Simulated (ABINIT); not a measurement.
CaF2:

```
Ca F
1.0
     3.74957    0.00000    0.00000
     0.00000    3.74957    0.00000
     0.00000    0.00000    3.02289
Ca F
1 2
Direct
  0.00000 0.00000 0.50000
  0.50000 0.00000 0.00000
  0.00000 0.50000 0.00000
```

The cell comes from a database or a generator and needn't be the stable form of this composition.

Base run:

- Program: ABINIT 10.8.3 (patched build)
- Functional: PBE
- Potentials or basis: JTH PAW PBE v2.0
- Cutoff: 626 eV
- k mesh: 7 × 7 × 9
- Occupations: fermi-dirac, width 0.05 eV
- Spin: no spin polarisation

Its results: band gap on the k mesh 5.21 eV, indirect (least direct gap 5.75 eV); pressure -0.4 GPa.

**Question.** After a change of settings the same cell gave: band gap on the k mesh 4.96 eV, indirect (least direct gap 5.51 eV); pressure -8.3 GPa. Which change was it?
A. functional from PBE to PBEsol
B. functional from PBE to LDA; potentials or basis from JTH PAW PBE v2.0 to JTH PAW LDA v2.0
C. functional from PBE to r2SCAN; cutoff from 626 eV to 762 eV; fine-grid cutoff from 1224.51 eV to 1360.57 eV

**Answer.** B.

Cost: 5 timed runs behind this (inputs of 3 atoms) needed 10 s to 3.2 min of wall time each (median 45 s), on 1 to 4 threads or MPI ranks of Arm Neoverse V1 or Intel Xeon Platinum 8488C (Sapphire Rapids). The hosts were shared, so the times are rough.
